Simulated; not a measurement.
NaHF2: energy along a strain

NaHF2, R-3m, a = 3.457 Å, c = 13.917 Å (as given, not relaxed at this level: -4.0 GPa, forces to 2.31 eV/Å). The structure is a COD entry; whether it is the stable form wasn't checked. The program: PBEsol, PAW, 420 eV, Γ-centred 12×12×12 mesh on 4 atoms, Gaussian smearing 0.05 eV; no spin polarisation. Cell vectors (Å): 1.728 0.998 4.639; -1.728 0.998 4.639; 0.000 -1.996 4.639. The cell is strained by x per cent times the pattern (0 0 0 1 0 0) in the order xx yy zz yz xz xy (engineering shears), with fractional coordinates held. y is the free energy over the start, V0 = 12.002 Å³/atom.

| x (%) | y (meV/atom) |
| --- | --- |
| -4.00 | ? |
| -3.00 | 0.88 |
| -2.00 | 0.39 |
| -1.00 | 0.10 |
| 0.00 | 0.00 |
| 1.00 | 0.10 |
| 2.00 | 0.39 |
| 3.00 | 0.86 |
| 3.50 | 1.16 |
| 4.00 | 1.51 |

**Question.** Fit y = c1 x + c2 x² + c3 x³ to the other rows, get the stiffness along the pattern, and predict the missing energy.

**Answer.** Least squares on the rows shown. y = 0.002877 x + 0.09669 x² − 0.0007574 x³. The clamped-ion stiffness p·C·p = 2 × 0.9669 eV × 160.2 / 12.002 Å³ = 26 GPa, which is C44 in these axes (second derivative at the start, which stands under stress). At x = -4.00 the fit asked for gives 1.58 meV/atom. The run gave 1.57 meV/atom, so the fit is 0.01 meV/atom too high, a small miss on the scale of the series.

Run times: 10 of the runs behind this (PBEsol single point; inputs of 4 atoms) took 6 to 20 s of wall time each (median 14 s), on one thread of Arm Neoverse V1. Launch command: `dft run input.yaml --threads 1 --pin off --max-ram 2560MiB --backend cpu --events-out ev --progress --plain --runs-dir out`. The hosts were shared with other jobs. The program was a development build.
